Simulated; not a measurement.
The calculation used an electronic-structure code, DFT PBEsol, scalar-relativistic, plane waves, PAW.

Cutoff 420 eV; k points 8×8×6 on the computed 6-atom cell (Γ-centred); Gaussian smearing, width 0.10 eV; no spin polarisation.

```
Sc Ge Au
1.0
     4.54838    0.00000    0.00000
    -2.27419    3.86719    0.14924
     0.00000    0.27383    7.11813
Sc Ge Au
2 2 2
Direct
  0.99713 0.99426 0.00100
  0.00258 0.00515 0.50164
  0.33479 0.66957 0.30234
  0.67052 0.34104 0.79209
  0.33202 0.66403 0.70212
  0.66297 0.32594 0.19921
```

Q: Is this geometry at equilibrium? Which atom feels the largest force?

A: It isn't. Atom 4 (Ge) feels (0.00, -0.18, 0.31) eV/Å, 0.357 eV/Å in size.

Q: Give all forces and the stress.

A:
```csv
atom,Fx,Fy,Fz
Sc1,0.000,0.211,0.104
Sc2,0.000,-0.014,0.053
Ge3,0.000,-0.212,-0.039
Ge4,0.000,-0.175,0.311
Au5,0.000,0.082,-0.223
Au6,0.000,0.108,-0.207
```
Stress (GPa, compression positive):
```
-13.07   0.00   0.00
  0.00 -10.78  -2.68
  0.00  -2.68  -9.47
```

Spin–orbit coupling is left out, which can shift energies with elements as heavy as these.

The PBEsol single point behind this (6 atoms in its input) took 83 s on one thread (processor not recorded). Launch command: `dft run input.yaml --threads 1 --pin off --max-ram 1331MiB --backend cpu --events-out ev --progress --plain --runs-dir out`. The program was a development build.
